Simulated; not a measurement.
# LaCu2: squeezing one contact

The task here is to estimate one member of a computed series from the others.

Method: DFT PBE, with the methods named in each step.

1 further run of the same task is left out (it didn't finish).

## The starting structure

The structure is hexagonal, space group P6/mmm (No. 191). The conventional cell has a = 4.345 Å, b = 4.345 Å, c = 3.819 Å, α = 90.00°, β = 90.00°, γ = 120.00°. Around La (site symmetry 6/mmm) lie 12 Cu at 3.15 Å. Around Cu (site symmetry -6m2) lie 3 Cu at 2.51 Å.

As a file:

```
CELL_PARAMETERS angstrom
4.34500 0.00000 0.00000
-2.17250 3.76288 0.00000
0.00000 0.00000 3.81900
ATOMIC_POSITIONS crystal
La 0.00000 0.00000 0.00000
Cu 0.33333 0.66667 0.50000
Cu 0.66667 0.33333 0.50000
```

Atoms are numbered in the order of the input: La1, Cu2, Cu3.

The first run:

input.yaml

```yaml
crystal:
  lattice:
    - [4.345, 0.0, 0.0]
    - [-2.1725, 3.7628803794, 0.0]
    - [0.0, 0.0, 3.819]
  atoms:
    - { symbol: La, position: [0.0, 0.0, 0.0] }
    - { symbol: Cu, position: [0.3333333333, 0.6666666667, 0.5] }
    - { symbol: Cu, position: [0.6666666667, 0.3333333333, 0.5] }
kpoints:
  mp_grid: { grid: [8, 8, 8] }
scf:
  occupations: { method: fermi_dirac, width: 0.05 }
hamiltonian:
  xc: pbe
  pseudopotentials: { kind: all_electron, lapw: { basis_error: 0.001 } }
output:
  forces: true
  stress: true
  eigenvalues: true
  populations: true
```

Launch:

```sh
$ dft run input.yaml --threads 1 --pin off --max-ram 3072MiB --backend cpu --events-out ev --progress --plain --runs-dir out
```

Steps of the session up to this table: The bond as given, LAPW; Shortest bond scaled by 1.1, LAPW; Shortest bond scaled by 1.1, crystal datasets; Shortest bond scaled by 0.88, LAPW; Shortest bond scaled by 0.7, LAPW; Shortest bond scaled by 0.64, LAPW.

One table of the session follows, with a row left open; its other results are not shown here.

| method | length (Å) | F from the given length (eV/cell) | force along the bond (eV/Å) | pressure (GPa) | largest force (eV/Å) |
| --- | --- | --- | --- | --- | --- |
| LAPW | 1.605 | 6.260 | 27.776 | 38.97 | 27.776 |
| LAPW | 1.756 | 3.162 | 14.750 | 22.12 | 14.750 |
| LAPW | 2.208 | 0.237 | 1.887 | 2.56 | 1.887 |
| LAPW | 2.509 | 0.000 | 0.000 | 0.44 | 0.000 |
| LAPW | 2.759 | 0.097 | -0.705 | 1.46 | 0.705 |
| PAW | 1.605 | 6.125 | 26.042 | 36.62 | 26.042 |
| PAW | 1.756 | ? | ? | ? | ? |
| PAW | 2.208 | 0.236 | 1.879 | 2.53 | 1.879 |
| PAW | 2.509 | 0.000 | 0.000 | 0.43 | 0.000 |
| PAW | 2.759 | 0.096 | -0.704 | 1.44 | 0.704 |
| PAW (source dft) | 1.605 | – | 27.970 | 39.25 | 27.970 |
| crystal datasets | 2.759 | – | -0.706 | 1.46 | 0.706 |

**Question.** Estimate the row for PAW, 1.756.

The run gave: F from the given length (eV/cell): 3.145; force along the bond (eV/Å): 14.523; pressure (GPa): 21.78; largest force (eV/Å): 14.523.

Caveats from the session: Warnings in the runs' records: gradients without spin orbit, crystal datasets made.

Timing: 12 timed runs behind this (inputs of 3 atoms) took 7.3 s to 6 min of wall time each (median 36 s), on one thread of Arm Neoverse V2. The hosts were shared with other jobs. The program was a development build.
